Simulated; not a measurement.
SiH3Cl on the (100) surface of AlN, space group P6_3mc (No. 186) (top face towards +c; held atoms: 1, 2, 3, 4, 5, 6, 7, 8, 9, 10, 11, 12, 13, 14, 15, 16, 17, 18, 19, 20, 21, 22, 23, 24), one molecule per 61.9 Å². Starting structure (upright, lowest atom H over a bridge Al-N site; the molecule's atoms stand last):

```yaml
crystal:
  lattice:
    - [6.21883, 0.00000, 0.00000]
    - [0.00000, 9.95757, 0.00000]
    - [0.00000, 0.00000, 26.86728]
  atoms:
    - { symbol: Al, position: [0.50000, 0.99922, 0.29776] }
    - { symbol: Al, position: [0.50000, 0.49922, 0.29776] }
    - { symbol: Al, position: [0.00000, 0.99922, 0.29776] }
    - { symbol: Al, position: [0.00000, 0.49922, 0.29776] }
    - { symbol: N, position: [0.50000, 0.30828, 0.29776] }
    - { symbol: N, position: [0.50000, 0.80828, 0.29776] }
    - { symbol: N, position: [0.00000, 0.30828, 0.29776] }
    - { symbol: N, position: [0.00000, 0.80828, 0.29776] }
    - { symbol: Al, position: [0.75000, 0.24922, 0.33117] }
    - { symbol: Al, position: [0.75000, 0.74922, 0.33117] }
    - { symbol: Al, position: [0.25000, 0.24922, 0.33117] }
    - { symbol: Al, position: [0.25000, 0.74922, 0.33117] }
    - { symbol: N, position: [0.75000, 0.05828, 0.33117] }
    - { symbol: N, position: [0.75000, 0.55828, 0.33117] }
    - { symbol: N, position: [0.25000, 0.05828, 0.33117] }
    - { symbol: N, position: [0.25000, 0.55828, 0.33117] }
    - { symbol: Al, position: [0.75000, 0.99922, 0.39799] }
    - { symbol: Al, position: [0.75000, 0.49922, 0.39799] }
    - { symbol: Al, position: [0.25000, 0.99922, 0.39799] }
    - { symbol: Al, position: [0.25000, 0.49922, 0.39799] }
    - { symbol: N, position: [0.75000, 0.30828, 0.39799] }
    - { symbol: N, position: [0.75000, 0.80828, 0.39799] }
    - { symbol: N, position: [0.25000, 0.30828, 0.39799] }
    - { symbol: N, position: [0.25000, 0.80828, 0.39799] }
    - { symbol: Al, position: [0.00000, 0.24827, 0.42961] }
    - { symbol: Al, position: [0.00000, 0.74827, 0.42961] }
    - { symbol: Al, position: [0.50000, 0.24827, 0.42961] }
    - { symbol: Al, position: [0.50000, 0.74827, 0.42961] }
    - { symbol: N, position: [0.00000, 0.05810, 0.43044] }
    - { symbol: N, position: [0.00000, 0.55810, 0.43044] }
    - { symbol: N, position: [0.50000, 0.05810, 0.43044] }
    - { symbol: N, position: [0.50000, 0.55810, 0.43044] }
    - { symbol: Al, position: [0.00000, 0.00219, 0.50072] }
    - { symbol: Al, position: [0.00000, 0.50219, 0.50072] }
    - { symbol: Al, position: [0.50000, 0.00219, 0.50072] }
    - { symbol: Al, position: [0.50000, 0.50219, 0.50072] }
    - { symbol: N, position: [0.00000, 0.31133, 0.49828] }
    - { symbol: N, position: [0.00000, 0.81133, 0.49828] }
    - { symbol: N, position: [0.50000, 0.31133, 0.49828] }
    - { symbol: N, position: [0.50000, 0.81133, 0.49828] }
    - { symbol: Al, position: [0.25000, 0.23636, 0.52191] }
    - { symbol: Al, position: [0.25000, 0.73636, 0.52191] }
    - { symbol: Al, position: [0.75000, 0.23636, 0.52191] }
    - { symbol: Al, position: [0.75000, 0.73636, 0.52191] }
    - { symbol: N, position: [0.25000, 0.05995, 0.52989] }
    - { symbol: N, position: [0.25000, 0.55995, 0.52989] }
    - { symbol: N, position: [0.75000, 0.05995, 0.52989] }
    - { symbol: N, position: [0.75000, 0.55995, 0.52989] }
    - { symbol: Si, position: [0.20635, 0.66070, 0.64639] }
    - { symbol: Cl, position: [0.20635, 0.66070, 0.72432] }
    - { symbol: H, position: [0.06727, 0.76952, 0.62815] }
    - { symbol: H, position: [0.12500, 0.53107, 0.62815] }
    - { symbol: H, position: [0.42679, 0.68152, 0.62815] }
```

Method: DFT PBE+D3(BJ), scalar-relativistic, plane waves, PAW. Settings: cutoff 420 eV, Γ-centred mesh 3×2×1 on the computed 53-atom cell, Gaussian smearing of 0.05 eV; no spin polarisation. A dipole correction removes the field between periodic images along c.

E_ads is per molecule, from the clean relaxed slab and the free relaxed molecule; negative means bound; no zero-point or thermal terms, forces under 0.04 eV/Å, and the free molecule is spin-polarised where open-shell. Heights count from the highest slab atom.

Q: What does it relax to?

A: E_ads = -2.58 eV; the molecule splits into H + SiH2Cl. Final structure after 26 steps:

```yaml
crystal:
  lattice:
    - [6.21883, 0.00000, 0.00000]
    - [0.00000, 9.95757, 0.00000]
    - [0.00000, 0.00000, 26.86728]
  atoms:
    - { symbol: Al, position: [0.50000, 0.99922, 0.29776] }
    - { symbol: Al, position: [0.50000, 0.49922, 0.29776] }
    - { symbol: Al, position: [0.00000, 0.99922, 0.29776] }
    - { symbol: Al, position: [0.00000, 0.49922, 0.29776] }
    - { symbol: N, position: [0.50000, 0.30828, 0.29776] }
    - { symbol: N, position: [0.50000, 0.80828, 0.29776] }
    - { symbol: N, position: [0.00000, 0.30828, 0.29776] }
    - { symbol: N, position: [0.00000, 0.80828, 0.29776] }
    - { symbol: Al, position: [0.75000, 0.24922, 0.33117] }
    - { symbol: Al, position: [0.75000, 0.74922, 0.33117] }
    - { symbol: Al, position: [0.25000, 0.24922, 0.33117] }
    - { symbol: Al, position: [0.25000, 0.74922, 0.33117] }
    - { symbol: N, position: [0.75000, 0.05828, 0.33117] }
    - { symbol: N, position: [0.75000, 0.55828, 0.33117] }
    - { symbol: N, position: [0.25000, 0.05828, 0.33117] }
    - { symbol: N, position: [0.25000, 0.55828, 0.33117] }
    - { symbol: Al, position: [0.75000, 0.99922, 0.39799] }
    - { symbol: Al, position: [0.75000, 0.49922, 0.39799] }
    - { symbol: Al, position: [0.25000, 0.99922, 0.39799] }
    - { symbol: Al, position: [0.25000, 0.49922, 0.39799] }
    - { symbol: N, position: [0.75000, 0.30828, 0.39799] }
    - { symbol: N, position: [0.75000, 0.80828, 0.39799] }
    - { symbol: N, position: [0.25000, 0.30828, 0.39799] }
    - { symbol: N, position: [0.25000, 0.80828, 0.39799] }
    - { symbol: Al, position: [0.00105, 0.24751, 0.43003] }
    - { symbol: Al, position: [0.00208, 0.75103, 0.43086] }
    - { symbol: Al, position: [0.49911, 0.24730, 0.42986] }
    - { symbol: Al, position: [0.49812, 0.75125, 0.43063] }
    - { symbol: N, position: [0.99987, 0.05764, 0.43027] }
    - { symbol: N, position: [0.00174, 0.55927, 0.43082] }
    - { symbol: N, position: [0.50017, 0.05770, 0.43016] }
    - { symbol: N, position: [0.49796, 0.55957, 0.43046] }
    - { symbol: Al, position: [0.00121, 0.00096, 0.50056] }
    - { symbol: Al, position: [0.99141, 0.50263, 0.49847] }
    - { symbol: Al, position: [0.49918, 0.00102, 0.50038] }
    - { symbol: Al, position: [0.50692, 0.50273, 0.49771] }
    - { symbol: N, position: [0.00111, 0.31304, 0.49846] }
    - { symbol: N, position: [0.00448, 0.80843, 0.49918] }
    - { symbol: N, position: [0.49962, 0.31302, 0.49804] }
    - { symbol: N, position: [0.49641, 0.80887, 0.49853] }
    - { symbol: Al, position: [0.25081, 0.23855, 0.52560] }
    - { symbol: Al, position: [0.25169, 0.75702, 0.53534] }
    - { symbol: Al, position: [0.75016, 0.23617, 0.52138] }
    - { symbol: Al, position: [0.74956, 0.74047, 0.52235] }
    - { symbol: N, position: [0.25033, 0.06069, 0.52868] }
    - { symbol: N, position: [0.24880, 0.55737, 0.53268] }
    - { symbol: N, position: [0.75004, 0.05994, 0.52888] }
    - { symbol: N, position: [0.74791, 0.56237, 0.52926] }
    - { symbol: Si, position: [0.26507, 0.49313, 0.59199] }
    - { symbol: Cl, position: [0.00675, 0.51860, 0.63844] }
    - { symbol: H, position: [0.26252, 0.78052, 0.59428] }
    - { symbol: H, position: [0.26251, 0.33621, 0.58648] }
    - { symbol: H, position: [0.46688, 0.52008, 0.61933] }
```

Each end is the local minimum that its start leads to. The pieces were run without spin polarisation.

Wall-clock times, where recorded: PBE+D3(BJ) cell relaxation (4 atoms), 12 s on 2 threads; PBE+D3(BJ) single point (3 runs, 5 to 53 atoms), 3.6 to 33 s each on 4 threads; PBE+D3(BJ) relaxation (5 runs, 5 to 53 atoms), 32 s to 34 min each on 4 threads. They ran on various AMD EPYC, Arm Neoverse and Intel Xeon processors. Launch command of the longest: `dft run input.yaml --threads 4 --pin off --max-ram 12288MiB --backend cpu --events-out ev --progress --plain --runs-dir out`. The times give a sense of scale, and aren't a controlled comparison. The hosts were shared with other jobs. The program was a development build.
